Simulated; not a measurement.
# TaS2 (P-3m1): a series of runs, part 2 of 2

The steps go on from the part before.

### 3 Relaxation of cell and atoms, RPBE+D4

The input, input.yaml:

```yaml
crystal:
  lattice:
    - [3.35, 0.0, 0.0]
    - [-1.675, 2.9011851027, 0.0]
    - [0.0, 0.0, 5.86]
  atoms:
    - { symbol: Ta, position: [0.0, 0.0, 0.0] }
    - { symbol: S, position: [0.6666666667, 0.3333333333, 0.75] }
    - { symbol: S, position: [0.3333333333, 0.6666666667, 0.25] }
hamiltonian:
  xc: rpbe
  pseudopotentials: { kind: paw }
  dispersion: d4
kpoints:
  mp_grid: { grid: [9, 9, 5] }
scf:
  occupations: { method: fermi_dirac, width: 0.05 }
output:
  forces: true
  stress: true
  eigenvalues: true
relax:
  f_tol: 0.01
  max_steps: 40
  cell: { stress_tol: 0.05 }
```

Potentials or basis: built-in PAW.

On the command line:

```sh
$ dft run input.yaml --threads 2 --pin off --max-ram 5632MiB --backend cpu --events-out ev --progress --plain --runs-dir out
```

Log:

```text
Warning: RAYON_NUM_THREADS=2 ignored (pool sized by the plan → 2); use --threads N
Engine: dft, x86_64-unknown-linux-gnu
Pseudopotentials: kind: paw
Pseudopotential: Ta, paw, valence charge 13, recommended cutoff 420 eV (normal), Ta.paw
Pseudopotential: S, paw, valence charge 6, recommended cutoff 420 eV (normal), S.paw
Functional definition: RPBE
  parameter kappa = 0.804
  parameter beta = 0.06672455060314922
  exchange = rpbe_x(kappa = kappa, mu = beta*pi^2/3)
  correlation = pbe_c(beta = beta)
Crystal: 3 atoms, lattice volume = 56.953 Å³
Basis set: ecut = 420 eV, 1135 PW (Γ), exchange–correlation on 48×48×80 points (8 copies of the dense FFT grid, shifted against one another)
Bands: 17, of which v1, the nominal top of the filled ones, is band 13 counted from 1 (12 counted from 0)
Symmetry: 12 space group operations
Space group: P-3m1 (ITA 164), of the structure as read, at distance tolerance 3.8e-5 Å
k-points: 50 of 405
Non-local potential: Ta, projectors of the file, l = 0: 3, l = 1: 2, l = 2: 2, l = 3: 1
Non-local potential: S, projectors of the file, l = 0: 2, l = 1: 2, l = 2: 2
PAW form: soft (Blöchl's): semilocal exchange-correlation on the pseudo side does not see the compensation charge
PAW frozen core: Ta, regenerated for the run's functional, and the local potential with it (the file was generated under x = pbe(κ = 0.804, μ = 0.2195149727645171), c = pbe(β = 0.06672455060314922))
PAW frozen core: S, regenerated for the run's functional, and the local potential with it (the file was generated under x = pbe(κ = 0.804, μ = 0.2195149727645171), c = pbe(β = 0.06672455060314922))
PAW one-centre angular grid: Ta, 590 points (default); XC on 64 Gauss nodes
PAW one-centre angular grid: S, 110 points (default); XC on 64 Gauss nodes
Initial density: superposition of atomic densities (neutral atoms: chi_scale 0, normalization atom), corrected by the library's trained network
Initial wavefunctions: pseudopotential atomic-orbital guess
Functional: x = rpbe, c = pbe(β = 0.06672455060314922)
SCF iter   1: F=—  HF=-11760.672516 eV  |F-HF|=—  |Δ(HF+E_count)|=         —  Δρ=2.93e-3  dr2=3.78e-3  ethr=1.77e-3  ⟨swp⟩=6.0  Hψ=4938  notcnv=0
preconditioner: auto → LDOS  [metal: Δε(μ)=0.012 eV  Ē_g=9.040 eV  σ=0.050 eV  W_gap=0.06  n_scr=10 (ndim 8)  ℏωp=20.3 eV  f_vac=0.012  D(μ)=1.88/eV (n_scr^D=22)  β→1.0]
SCF iter   2: F=—  HF=-11760.672330 eV  |F-HF|=—  |Δ(HF+E_count)|=   1.86e-4  Δρ=1.35e-3  dr2=2.05e-3  ethr=1.51e-5  ⟨swp⟩=2.0  Hψ=1761  notcnv=0
SCF iter   3: F=—  HF=-11760.671716 eV  |F-HF|=—  |Δ(HF+E_count)|=   6.14e-4  Δρ=4.22e-4  dr2=1.16e-4  ethr=8.19e-6  ⟨swp⟩=2.0  Hψ=1264  notcnv=0
SCF iter   4: F=—  HF=-11760.671747 eV  |F-HF|=—  |Δ(HF+E_count)|=   3.17e-5  Δρ=1.02e-4  dr2=7.68e-6  ethr=4.63e-7  ⟨swp⟩=2.0  Hψ=1158  notcnv=0
SCF iter   5: F=—  HF=-11760.671785 eV  |F-HF|=—  |Δ(HF+E_count)|=   3.76e-5  Δρ=2.20e-5  dr2=3.81e-7  ethr=3.07e-8  ⟨swp⟩=2.1  Hψ=1186  notcnv=0
SCF iter   6: F=-11760.671785 eV  HF=-11760.671785 eV  |F-HF|=4.55e-11  |Δ(HF+E_count)|=   4.44e-8  Δρ=3.13e-6  dr2=4.92e-9  ethr=4.00e-10  ⟨swp⟩=6.1  Hψ=3945  notcnv=0
SCF 1 converged in 6 iterations: F = -11760.671785 eV  dr2 = 4.92e-9
relax step   1: F+E_penalty+E_count = -11760.67178510 eV  Δ(F+E_penalty+E_count) = +0.000e0 eV  max|allowed force component| = 1.306e0 eV/Å  Δτ_max = 0.0000 Å  P = +5.366 GPa  Ω = 56.953 Å³  (6 SCF iters, dr2 threshold 1.00e-7 eV, accepted)
Crystal: 3 atoms, lattice volume = 53.227 Å³
Basis set: ecut = 420 eV, 1051 PW (Γ), exchange–correlation on 48×48×80 points (8 copies of the dense FFT grid, shifted against one another)
Initial density: handed on by an earlier stage of this run
Initial wavefunctions: those handed on with the density
iter 1 solved again at ethr=8.46e-4 eV; its pass at ethr=3.10e-3 eV (dr2=2.11e-1 eV) is discarded
SCF iter   1: F=—  HF=-11760.753291 eV  |F-HF|=—  |Δ(HF+E_count)|=         —  Δρ=1.23e-2  dr2=2.13e-1  ethr=8.46e-4  ⟨swp⟩=1.0  Hψ=5798  notcnv=0
[... 44 lines left out ...]
relax step   5: F+E_penalty+E_count = -11760.78169739 eV  Δ(F+E_penalty+E_count) = -1.744e-5 eV  max|allowed force component| = 2.456e-4 eV/Å  Δτ_max = 0.0011 Å  P = +0.002 GPa  Ω = 54.911 Å³  energy of the carried Pulay correction = +4.037e-4 eV  (6 SCF iters, dr2 threshold 7.30e-9 eV, accepted)
Initial wavefunctions: pseudopotential atomic-orbital guess (no wavefunctions were taken with the density)
iter 1 solved again at ethr=2.19e-7 eV; its pass at ethr=3.10e-3 eV (dr2=5.48e-5 eV) is discarded
SCF iter   1: F=—  HF=-11760.781359 eV  |F-HF|=—  |Δ(HF+E_count)|=         —  Δρ=4.44e-5  dr2=1.24e-7  ethr=2.19e-7  ⟨swp⟩=3.0  Hψ=7075  notcnv=0
preconditioner: auto → Kerker (q_TF=auto, 2.393 Å⁻¹)  [metal: Δε(μ)=0.031 eV  Ē_g=8.895 eV  σ=0.050 eV  W_gap=0.15  n_scr=10 (ndim 8)  ℏωp=20.7 eV  f_vac=0.004  D(μ)=1.51/eV (n_scr^D=10)]
SCF iter   2: F=—  HF=-11760.781359 eV  |F-HF|=—  |Δ(HF+E_count)|=   3.82e-7  Δρ=2.34e-5  dr2=3.43e-8  ethr=4.97e-10  ⟨swp⟩=2.5  Hψ=1450  notcnv=0
SCF iter   3: F=—  HF=-11760.781359 eV  |F-HF|=—  |Δ(HF+E_count)|=   7.87e-8  Δρ=1.18e-6  dr2=2.82e-10  ethr=1.37e-10  ⟨swp⟩=2.0  Hψ=1475  notcnv=0
SCF iter   4: F=—  HF=-11760.781359 eV  |F-HF|=—  |Δ(HF+E_count)|=  2.42e-10  Δρ=4.25e-7  dr2=4.59e-11  ethr=1.00e-12  ⟨swp⟩=7.8  Hψ=4498  notcnv=0
SCF iter   5: F=-11760.781359 eV  HF=-11760.781359 eV  |F-HF|=1.82e-12  |Δ(HF+E_count)|=  6.37e-11  Δρ=9.01e-8  dr2=7.12e-12  ethr=1.00e-12  ⟨swp⟩=6.0  Hψ=3675  notcnv=0
SCF 6 converged in 5 iterations: F = -11760.781359 eV  dr2 = 7.12e-12
relax step   6: F+E_penalty+E_count = -11760.78135892 eV  Δ(F+E_penalty+E_count) = +3.385e-4 eV  max|allowed force component| = 3.696e-4 eV/Å  Δτ_max = 0.0000 Å  P = -0.006 GPa  Ω = 54.911 Å³  stress off target by 7.61e-3 GPa  SCF on the basis re-selected at this cell (its energy is not comparable with the rows above)  (5 SCF iters)
basis re-selected at this cell: Δ(F+E_penalty+E_count) = +3.385e-4 eV, ΔP = -0.008 GPa vs the last step (what re-selecting the basis moved, of the pressure what is left beyond the Pulay correction that the steps carried, after the strain that the cell walked since its last selection, with what the two solves' SCF thresholds leave and, on support functions, any second-order correction that the steps lacked; it is no measure of the basis error at this ecutwfc). This SCF's stress stands 7.61e-3 GPa from its target on what of the cell is left free (relax.cell.stress_tol is 5.00e-2 GPa) and its largest allowed force component is 3.70e-4 eV/Å (relax.f_tol is 1.00e-2 eV/Å): within both
SCF converged after 5 iterations
Free energy (F): -11760.781359 eV
Harris-Foulkes:  -11760.781359 eV  (|F-HF|=1.82e-12)
Internal energy: -11760.769361 eV  (E = F + TS)
E sigma→0 (E₀):  -11760.775360 eV
Entropy (-TS):   -0.011997 eV (-3.999 meV/atom)
Fermi energy:    11.354226 eV
--- Per-component energies (eV) ---
  E_band       = -167.190375
  E_kinetic    = 581.420411
  E_local      = -1257.762318  (includes V_loc(G=0)·N_el)
  E_nonlocal   = 69.526833
  E_hartree    = 470.677195
  E_xc         = -414.496478
  E_vxc        = -380.211642  (∫ρ·V_xc dr)
  E_paw        = -9615.919012  (= ΣΔE_a)
  E_vpaw       = -121.518130  (= ΣTr[D̂ρ^β])
  E_aug_tail   = 0.000154  (compensation charges beyond the density's cutoff)
  E_ewald      = -1592.070296
  E_disp       = -2.044888  (pairwise vdW)
  E_core_change = -0.100963  (= ΣΔE_core)
  E_smearing   = -0.011997  (= −TS)
  E_closure    = 0.000000  (closes the sum)
  Σ components = -11760.781359   (vs F -11760.781359, Δ=0.00e0)
--- Forces (eV/Å), atoms counted from 1 ---
  atom   1  Ta     0.00000000     0.00000000     0.00000000
  atom   2  S      0.00000000     0.00000000    -0.00036959
  atom   3  S     -0.00000000    -0.00000000     0.00036959
  max |Σ_I F_I| component: 2.31e-18 eV/Å
--- Stress (GPa, compression-positive) ---
       -0.005107      -0.000000       0.000000
       -0.000000      -0.005107       0.000000
        0.000000       0.000000      -0.007605
  P = ⅓ Tr σ = -0.0059 GPa (-0.059 kbar)
--- Band table (eV; the first three rows and the last of 50) ---
  k-point 0: bands = ["-57.4047", "-23.8680", "-23.8308", "-23.8308", "-3.7333", "-1.6386", "4.1901", "7.5914", "7.5914", "10.3389", "10.7936", "10.7936", "11.3286", "11.6127", "11.6127", "15.0286", "15.0286"]
  k-point 1: bands = ["-57.4047", "-23.8681", "-23.8308", "-23.8308", "-3.6123", "-1.8812", "4.6222", "7.6114", "7.6114", "9.2513", "10.7015", "10.7015", "11.5972", "11.5972", "11.9940", "15.2365", "15.2365"]
  k-point 2: bands = ["-57.4047", "-23.8683", "-23.8308", "-23.8308", "-3.3243", "-2.3460", "5.5954", "7.6451", "7.6451", "7.8226", "10.5607", "10.5607", "11.5716", "11.5716", "12.4333", "15.5926", "15.5926"]
  k-point 49: bands = ["-57.3886", "-24.0462", "-24.0462", "-23.7995", "-1.4791", "-1.4791", "5.8877", "5.8877", "6.0523", "7.4682", "7.8282", "7.8282", "12.6812", "12.6812", "13.0130", "16.5638", "16.5638"]
--- Relaxed structure (5 steps of the walk, 5 accepted, 1 SCFs on fresh bases) ---
  F+E_penalty+E_count = -11760.78135892 eV   max|allowed force component| = 3.696e-4 eV/Å   (the final SCF, on the basis selected at the relaxed cell)
  cell:  # Å, volume = 54.9108 Å³
    - [3.3230980774021983, 1.09558855988903e-32, -1.049496650203567e-17]
    - [-1.6615490387010992, 2.8778873542975303, 5.247483251017848e-18]
    - [-1.8358359313938638e-17, 3.5004771977021507e-32, 5.7417008881759095]
  atoms:
    - { symbol: Ta, position: [4.655250457395565e-34, -1.8252787231889917e-34, 0.0] }
    - { symbol: S, position: [0.6666666666666667, 0.33333333333333337, 0.7301096352180351] }
    - { symbol: S, position: [0.33333333333333337, 0.6666666666666667, 0.2698903647819648] }
```

Run time: 12 s. Hardware: 2 threads of Intel Xeon at 2.70GHz, shared host; peak memory 0.4 GiB.

What came out:

| Property | Result |
| --- | --- |
| Free energy | -11760.7814 eV |
| Relaxed volume | 18.30 Å³/atom |
| Relaxed cell | a = 3.323 Å, b = 3.323 Å, c = 5.742 Å, α = 90.00°, β = 90.00°, γ = 120.00° |
| Space group after relaxing (to 0.05 Å) | P-3m1 (No. 164) |
| Energy gained by relaxing | 36.5 meV/atom |
| Ionic steps | 6 |
| Pressure after relaxing | 0.0 GPa |
| Band gap on the k mesh | none (metal or under the smearing width) |

The path:
```csv
step,energy change (eV),largest force (eV/Å),volume (Å³)
1,0.0000,1.3065,56.95
2,-0.0464,0.8642,53.23
3,-0.1084,0.0472,55.33
4,-0.1099,0.0088,54.95
5,-0.1099,0.0002,54.91
6,-0.1096,0.0004,54.91
```

Final structure:
```xyz
3
Lattice="3.3231 0.0000 0.0000 -1.6615 2.8779 0.0000 0.0000 0.0000 5.7417" Properties=species:S:1:pos:R:3 pbc="T T T"
Ta    0.0000    0.0000    0.0000
S     1.6615    0.9593    4.1921
S     0.0000    1.9186    1.5496
```

Caveat: the plane-wave basis is chosen anew once the cell has moved, so the energies of steps on either side of that aren't comparable; the PAW data sets come from PBE, with cores solved anew for the run's functional, which leaves a small shift of forces and pressure. Spin-orbit coupling is left out, which matters for the levels of Ta.

### 4 Single point, revPBE+D4

Edit input.yaml of step 3 so:

```diff
@@ -10,3 +10,3 @@
 hamiltonian:
-  xc: rpbe
+  xc: revpbe
   pseudopotentials: { kind: paw }
@@ -16,3 +16,3 @@
 scf:
-  occupations: { method: fermi_dirac, width: 0.05 }
+  occupations: { method: gaussian, width: 0.05 }
 output:
@@ -21,5 +21,5 @@
   eigenvalues: true
-relax:
-  f_tol: 0.01
-  max_steps: 40
-  cell: { stress_tol: 0.05 }
+  write_density: true
+  write_potential: true
+  elf: true
+  volumetric_format: npy
```

Potentials or basis: built-in PAW.

On the command line:

```sh
$ dft run input.yaml --threads 2 --pin off --max-ram 5632MiB --backend cpu --events-out ev --progress --plain --runs-dir out
```

Log:

```text
Warning: RAYON_NUM_THREADS=2 ignored (pool sized by the plan → 2); use --threads N
[... 4 set-up lines as earlier in the session ...]
Functional definition: revPBE
  parameter kappa = 1.245
[... 1 set-up line as earlier in the session ...]
  exchange = pbe_x(kappa = kappa, mu = beta*pi^2/3)
[... 1 set-up line as earlier in the session ...]
Crystal: 3 atoms, lattice volume = 56.953 Å³
Basis set: ecut = 420 eV, 1135 PW (Γ), exchange–correlation on 48×48×80 points (8 copies of the dense FFT grid, shifted against one another)
Bands: 17, of which v1, the nominal top of the filled ones, is band 13 counted from 1 (12 counted from 0)
[... 2 set-up lines as earlier in the session ...]
k-points: 50 of 405
[... 5 set-up lines as earlier in the session ...]
[... 14 lines left out ...]
SCF converged after 6 iterations
Free energy (F): -11754.951225 eV
Harris-Foulkes:  -11754.951225 eV  (|F-HF|=2.06e-8)
Internal energy: -11754.948081 eV  (E = F + TS)
E sigma→0 (E₀):  -11754.949653 eV
Entropy (-TS):   -0.003144 eV (-1.048 meV/atom)
Fermi energy:    10.775332 eV
--- Per-component energies (eV) ---
  E_band       = -184.172901
  E_kinetic    = 584.044886
  E_local      = -1415.525692  (includes V_loc(G=0)·N_el)
  E_nonlocal   = 70.375385
  E_hartree    = 540.245060
  E_xc         = -415.125120
  E_vxc        = -381.311936  (∫ρ·V_xc dr)
  E_paw        = -9610.891722  (= ΣΔE_a)
  E_vpaw       = -122.251615  (= ΣTr[D̂ρ^β])
  E_aug_tail   = 0.000138  (compensation charges beyond the density's cutoff)
  E_ewald      = -1506.209906
  E_disp       = -1.786809  (pairwise vdW)
  E_core_change = -0.074300  (= ΣΔE_core)
  E_smearing   = -0.003144  (= −TS)
  E_closure    = 0.000000  (closes the sum)
  Σ components = -11754.951225   (vs F -11754.951225, Δ=0.00e0)
--- Forces (eV/Å), atoms counted from 1 ---
  atom   1  Ta     0.00000000     0.00000000     0.00000000
  atom   2  S     -0.00000000     0.00000000    -1.30400089
  atom   3  S      0.00000000     0.00000000     1.30400089
  max |Σ_I F_I| component: 2.22e-16 eV/Å
--- Stress (GPa, compression-positive) ---
        3.978865      -0.000000       0.000000
       -0.000000       3.978865       0.000000
        0.000000       0.000000       8.654036
  P = ⅓ Tr σ = 5.5373 GPa (55.373 kbar)
--- Band table (eV; the first three rows and the last of 50) ---
  k-point 0: bands = ["-57.9859", "-24.4853", "-24.4554", "-24.4554", "-4.4017", "-2.3278", "3.7981", "6.4854", "6.4854", "9.4054", "9.9494", "9.9494", "10.8058", "10.8058", "11.0717", "14.8565", "14.8565"]
  k-point 1: bands = ["-57.9858", "-24.4853", "-24.4554", "-24.4554", "-4.3249", "-2.4861", "4.1352", "6.4951", "6.4951", "8.5961", "9.9014", "9.9014", "10.7961", "10.7961", "11.5539", "14.9929", "14.9929"]
  k-point 2: bands = ["-57.9858", "-24.4854", "-24.4554", "-24.4554", "-4.1724", "-2.7611", "4.8516", "6.5111", "6.5111", "7.4569", "9.8264", "9.8264", "10.7800", "10.7800", "11.9673", "15.2267", "15.2267"]
  k-point 49: bands = ["-57.9710", "-24.6652", "-24.6652", "-24.4176", "-2.2332", "-2.2332", "5.1811", "5.1811", "5.2435", "7.0407", "7.1777", "7.1777", "12.0295", "12.3111", "12.3111", "15.7870", "15.7870"]
```

rho_z.tsv:

```text
# z_ang	rho[e/angstrom^3]
# format = dft-planar-average/11
# lattice	3.350000000	0.000000000	0.000000000
# lattice	-1.675000000	2.901185103	0.000000000
# lattice	0.000000000	0.000000000	5.860000000
# sites	3
# site	73	0.000000000	0.000000000	0.000000000
# site	16	1.675000000	0.967061701	4.395000000
# site	16	0.000000000	1.934123402	1.465000000
0.000000	9.876475e-1
0.146500	9.746529e-1
0.293000	9.195691e-1
0.439500	8.076259e-1
0.586000	6.685307e-1
0.732500	5.572475e-1
[... 32 lines left out ...]
5.567000	9.195691e-1
5.713500	9.746529e-1
```

Wall time 2.4 s (2 threads of Intel Xeon at 2.70GHz, shared host); peak memory 0.38 GiB.

Results:

```
Free energy            : -11754.9512 eV
Pressure               : 5.5 GPa
Largest force          : 1.304 eV/Å
Band gap on the k mesh : none (metal or under the smearing width)
```

Forces in eV/Å, atoms in the order of the input:
```
Ta   0.000  0.000  0.000
S    0.000  0.000 -1.304
S    0.000  0.000  1.304
```

Levels at points of the mesh, in eV from the Fermi level:
```
           k point  band 8  band 9  band 10  band 11  band 12  band 13  band 14  band 15  band 16  band 17
(0.00, 0.00, 0.00)   -4.29   -4.29    -1.37    -0.83    -0.83     0.03     0.03     0.30     4.08     4.08
```

Caveat: the PAW data sets come from PBE, with cores solved anew for the run's functional, which leaves a small shift of forces and pressure; forces of over 1 eV/Å show positions far from the minimum, so gaps and moduli don't describe the material at rest. The run has no spin-orbit coupling, so splittings on Ta are missing.

### 5 Relaxation of cell and atoms, BLYP

Edit input.yaml of step 4 so:

```diff
@@ -10,5 +10,4 @@
 hamiltonian:
-  xc: revpbe
+  xc: blyp
   pseudopotentials: { kind: paw }
-  dispersion: d4
 kpoints:
@@ -16,3 +15,3 @@
 scf:
-  occupations: { method: gaussian, width: 0.05 }
+  occupations: { method: fermi_dirac, width: 0.05 }
 output:
@@ -25 +24,5 @@
   volumetric_format: npy
+relax:
+  f_tol: 0.01
+  max_steps: 40
+  cell: { stress_tol: 0.05 }
```

On the command line:

```sh
$ dft run input.yaml --threads 2 --pin off --max-ram 5632MiB --backend cpu --events-out ev --progress --plain --runs-dir out
```

It took 69 s on 2 threads of Intel Xeon at 2.70GHz, shared host; peak memory 0.45 GiB.

It converged, with:

```yaml
Free_energy: -11772.5641 eV
Relaxed_volume: 30.97 Å³/atom
Relaxed_cell: a = 3.470 Å, b = 3.470 Å, c = 8.910 Å, α = 90.00°, β = 90.00°, γ = 120.00°
Space_group_after_relaxing_to_0.05_Å: P-3m1 (No. 164)
Energy_gained_by_relaxing: 123.2 meV/atom
Ionic_steps: 24
Pressure_after_relaxing: 0.0 GPa
Band_gap_on_the_k_mesh: none (metal or under the smearing width)
```

Step by step:
| step | energy change (eV) | largest force (eV/Å) | volume (Å³) |
| --- | --- | --- | --- |
| 1 | 0.0000 | 1.4772 | 56.95 |
| 2 | -0.2902 | 0.3412 | 65.03 |
| 3 | -0.3231 | 0.1900 | 67.95 |
| 4 | -0.3367 | 0.0836 | 68.78 |
| 5 | -0.3410 | 0.0370 | 70.28 |
| 6 | -0.3432 | 0.0009 | 72.25 |
| 7 | -0.3433 | 0.0004 | 72.56 |
| 8 | -0.3433 | 0.0003 | 72.70 |
| 9 | -0.3529 | 0.0020 | 72.70 |
| 10 | -0.3568 | 0.0184 | 75.10 |
| 11 | -0.3598 | 0.0163 | 77.96 |
| 12 | -0.3605 | 0.0044 | 79.13 |
| 13 | -0.3604 | 0.1275 | 82.03 |
| 14 | -0.3615 | 0.0092 | 82.73 |
| 15 | -0.3616 | 0.0063 | 83.18 |
| 16 | -0.3615 | 0.0025 | 83.57 |
| 17 | -0.3654 | 0.0016 | 83.57 |
| 18 | -0.3668 | 0.0327 | 86.47 |
| 19 | -0.3675 | 0.0478 | 89.44 |
| 20 | -0.3677 | 0.0005 | 90.01 |
| 21 | -0.3675 | 0.0298 | 93.06 |
| 22 | -0.3677 | 0.0019 | 92.59 |
| 23 | -0.3676 | 0.0000 | 92.91 |
| 24 | -0.3696 | 0.0005 | 92.91 |

Final structure:
```
CELL_PARAMETERS angstrom
3.47001 0.00000 0.00000
-1.73501 3.00512 0.00000
0.00000 0.00000 8.91023
ATOMIC_POSITIONS crystal
Ta 0.00000 0.00000 0.00000
S 0.66667 0.33333 0.82978
S 0.33333 0.66667 0.17022
```

Levels at points of the mesh, in eV from the Fermi level:
| k point | band 8 | band 9 | band 10 | band 11 | band 12 | band 13 | band 14 | band 15 | band 16 | band 17 |
| --- | --- | --- | --- | --- | --- | --- | --- | --- | --- | --- |
| (0.00, 0.00, 0.00) | -3.86 | -3.86 | -2.36 | -0.93 | -0.93 | 0.03 | 0.03 | 0.54 | 3.79 | 3.79 |

Caveat: the volume moved by over 15 %; the plane-wave basis is chosen anew once the cell has moved, so the energies of steps on either side of that aren't comparable; this functional lacks dispersion, which binds the layers, so the pressure and a relaxed spacing across them are unreliable, and here the layers came unbound; the volume moved by +63 % from the deposited cell, more than functionals usually miss; the PAW data sets come from PBE, with cores solved anew for the run's functional, which leaves a small shift of forces and pressure. BLYP gives volumes clearly too large for solids.

### 6 Summary

```csv
task,level,cell,smearing,gap on the mesh (eV),pressure (GPa),relaxed volume (Å³/atom)
relaxation of cell and atoms,RPBE+D3(BJ),relaxed,fermi-dirac 0.05 eV,none,0.0,14.90
relaxation of cell and atoms,RPBE+D4,relaxed,fermi-dirac 0.05 eV,none,0.0,18.30
single point,revPBE+D4,as given,gaussian 0.05 eV,none,5.5,-
relaxation of cell and atoms,BLYP,relaxed,fermi-dirac 0.05 eV,none,0.0,30.97
```

Alike in all rows: potentials or basis built-in PAW; no spin polarisation; k mesh 9 × 9 × 5; cutoff (eV) 420.

Caveats: the PAW data sets come from PBE, with cores solved anew for the run's functional, which leaves a small shift of forces and pressure; the plane-wave basis is chosen anew once the cell has moved, so the energies of steps on either side of that aren't comparable (some runs); the volume moved by over 15 % (some runs); the volume moved by -22 % from the deposited cell, more than functionals usually miss (some runs); forces of over 1 eV/Å show positions far from the minimum, so gaps and moduli don't describe the material at rest (some runs); this functional lacks dispersion, which binds the layers, so the pressure and a relaxed spacing across them are unreliable, and here the layers came unbound (some runs); the volume moved by +63 % from the deposited cell, more than functionals usually miss (some runs).

Total energies depend on the potentials used, so only differences within one code and one set of settings carry meaning.
